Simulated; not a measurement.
Input and command of a calculation (plane waves; scalar-relativistic PAW potentials unless the input names others):

```yaml
crystal:
  lattice:
    - [0.0, 2.5117959628, -2.5117959628]
    - [5.0235919256, 0.0, 0.0]
    - [-2.5117959628, -5.0235919256, -2.5117959628]
  atoms:
    - { symbol: Ag, position: [1.0, 0.0, 1.0] }
    - { symbol: Ag, position: [0.3333333333, 0.3333333333, 0.6666666667] }
    - { symbol: Ag, position: [0.6666666667, 0.6666666667, 0.3333333333] }
    - { symbol: F, position: [0.0, 0.5, 0.0] }
    - { symbol: F, position: [0.3333333333, 0.8333333333, 0.6666666667] }
    - { symbol: F, position: [0.6666666667, 0.1666666667, 0.3333333333] }
basis:
  ecutwfc: 420
kpoints:
  mp_grid: { grid: [10, 10, 10] }
hamiltonian:
  xc: gga
scf:
  occupations: { method: gaussian, width: 0.1 }
  max_iter: 50
output:
  forces: true
  eigenvalues: true
  stress: true
```

```bash
dft run input.yaml --threads 1 --pin off --max-ram 2560MiB --backend cpu --events-out ev --progress --plain --runs-dir out
```

What is wrong with this input?

The program refuses it, because of an unknown functional (hamiltonian.xc: "pbe" → "gga"). With the sound run's settings it is accepted.

Abridged log:
```
Error: YAML parse error: error: line 18 column 7: hamiltonian.xc: unknown variant `gga`, expected one of `lda`, `lda-pw`, `pw92`, `pbe`, `pbesol`, `rpbe`, `revpbe`, `blyp`, `pbe0`, `revpbe0`, `b3lyp`, `b3lyp5`, `hse06`, `wpbeh`, `hiss`, `lc_wpbe`, `cam_b3lyp`, `hf`, `r2scan`, `r2scanh`, `r2scan0`, `r2scan50`
  --> <input>:18:7
   |
16 |   mp_grid: { grid: [10, 10, 10] }
17 | hamiltonian:
18 |   xc: gga
   |       ^ hamiltonian.xc: unknown variant `gga`, expected one of `lda`, `lda-pw`, `pw92`, `pbe`, `pbesol`, `rpbe`, `revpbe`, `blyp`, `pbe0`, `revpbe0`, `b3lyp`, `b3lyp5`, `hse06`, `wpbeh`, `hiss`, `lc_wpbe`, `cam_b3lyp`, `hf`, `r2scan`, `r2scanh`, `r2scan0`, `r2scan50`
19 | scf:
20 |   occupations: { method: gaussian, width: 0.1 }
   |
```